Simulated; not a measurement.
CdTe, DFT, PBEsol, all-electron LAPW, scalar-relativistic, run on 2 threads of Intel(R) Xeon(R) Platinum 8488C (Sapphire Rapids) on a shared host.

Structure from Materials Project entry mp-1492 (possibly hypothetical), not relaxed further. The listed cell was then made from it by scaling, straining or moving an atom.

Command: `dft run input.yaml --threads 2 --pin off --max-ram 8192MiB --backend cpu --events-out ev --progress --plain --runs-dir out`

```yaml
crystal:
  lattice:
    - [4.609201211, 0.0, 0.0]
    - [-2.3046006055, 3.9916853399, 0.0]
    - [0.0, 0.0, 10.4648587611]
  atoms:
    - { symbol: Cd, position: [0.0, 0.493627, 0.6666666667] }
    - { symbol: Cd, position: [0.506373, 0.506373, 0.0] }
    - { symbol: Cd, position: [0.493627, 0.0, 0.3333333333] }
    - { symbol: Te, position: [0.0, 0.497123, 0.1666666667] }
    - { symbol: Te, position: [0.502877, 0.502877, 0.5] }
    - { symbol: Te, position: [0.497123, 0.0, 0.8333333333] }
kpoints:
  mp_grid: { grid: [9, 9, 4] }
  band_path:
    path:
      - [0.0, 0.0, 0.0]
      - [0.5, 0.0, 0.0]
      - [0.3333333333, 0.3333333333, 0.0]
      - [0.0, 0.0, 0.0]
      - [0.0, 0.0, 0.5]
      - [0.5, 0.0, 0.5]
      - [0.3333333333, 0.3333333333, 0.5]
      - [0.0, 0.0, 0.5]
      - [0.5, 0.0, 0.5]
    npoints: 5
scf:
  occupations: { method: fermi_dirac, width: 0.03 }
hamiltonian:
  xc: pbesol
  pseudopotentials: { kind: all_electron, lapw: { basis_error: 0.0005 } }
output:
  forces: true
  stress: true
  eigenvalues: true
```

Q: How large is the problem that the program sets up?

A: 43 irreducible k-points, 1737 plane waves at Γ, 80 bands.

Q: Estimate the wall time and the peak memory.

A: 2.1 min of wall time for 10 SCF iterations, with a peak of 1.1 GiB. Times on shared machines scatter by tens of per cent.
